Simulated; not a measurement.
All numbers below come from DFT PBE, scalar-relativistic, plane waves, PAW. Settings: cutoff 420 eV, Γ-centred meshes spaced at most about 0.3 Å⁻¹, and about 0.25 Å⁻¹ or finer for metals (2π included), Gaussian smearing. No spin polarisation.

Each guess is relaxed in cell and atoms at zero pressure, on a coarse mesh first where it starts far from rest and then on a converged one. The steps can't lower the symmetry of the start, but it can rise. Energies are static (0 K, no zero-point motion).

Two unrelaxed guesses for Bi₂Te₂Se:

A.

```cif
data_structure
_symmetry_space_group_name_H-M 'P4mm'
_symmetry_Int_Tables_number 99
_cell_length_a 4.9134
_cell_length_b 4.9134
_cell_length_c 7.9087
_cell_angle_alpha 90.000
_cell_angle_beta 90.000
_cell_angle_gamma 90.000
_cell_volume 190.93
loop_
_atom_site_label
_atom_site_type_symbol
_atom_site_symmetry_multiplicity
_atom_site_Wyckoff_symbol
_atom_site_fract_x
_atom_site_fract_y
_atom_site_fract_z
_atom_site_occupancy
Bi1 Bi 2 c 0.00000 0.50000 0.07863 1
Te1 Te 2 c 0.00000 0.50000 0.69298 1
Se1 Se 1 b 0.50000 0.50000 0.60579 1
```

B.

```cif
data_structure
_symmetry_space_group_name_H-M 'P6/mmm'
_symmetry_Int_Tables_number 191
_cell_length_a 4.5862
_cell_length_b 4.5862
_cell_length_c 10.6308
_cell_angle_alpha 90.000
_cell_angle_beta 90.000
_cell_angle_gamma 120.000
_cell_volume 193.64
loop_
_atom_site_label
_atom_site_type_symbol
_atom_site_symmetry_multiplicity
_atom_site_Wyckoff_symbol
_atom_site_fract_x
_atom_site_fract_y
_atom_site_fract_z
_atom_site_occupancy
Bi1 Bi 2 e 0.00000 0.00000 0.72629 1
Te1 Te 2 d 0.33333 0.66667 0.50000 1
Se1 Se 1 a 0.00000 0.00000 0.00000 1
```

Problem. Which guess leads to the lower structure, and by how much?

Solution. A ends lower, by 46 meV/atom. A: P4mm at 38.2 Å³/atom → P4mm at 37.0 Å³/atom; B: P6/mmm at 38.7 Å³/atom → P6/mmm at 44.3 Å³/atom. Counting Se or Te atoms around Bi (for each partner element, those within 1.25 times its shortest distance or 1.15 times the sum of covalent radii, where it is the nearest in units of that sum or under 1.3; a plus sign parts groups by distance over the sum of covalent radii), the end of A has Bi 1+1 and the end of B has Bi 1+6. End of A. Conventional cell: a = 5.349 Å, c = 6.470 Å. Bi is surrounded by 1 Te at 2.90 Å and 1 Te at 3.57 Å; around Te lie 2 Se at 2.74 Å and 1 Bi at 2.90 Å; around Se lie 4 Te at 2.74 Å. End of B. Conventional cell: a = 5.470 Å, c = 8.555 Å. Around Bi lie 1 Se at 2.67 Å, 1 Bi at 3.21 Å and 6 Te at 3.54 Å; around Te lie 3 Te at 3.16 Å and 6 Bi at 3.54 Å; Se has 2 Bi at 2.67 Å.

Ends held by symmetry can be saddle points. Neither end is the lowest form computed: that has space group R-3m (No. 166), is reached from a Materials Project cell and lies 0.55 eV/atom below the better end. Even the lowest of the cells shown lies +0.24 eV/atom against the elements. Spin–orbit coupling, which can matter for Bi and Te, is left out. Some candidate types were left out of the draw beforehand, so a known form may be missing.
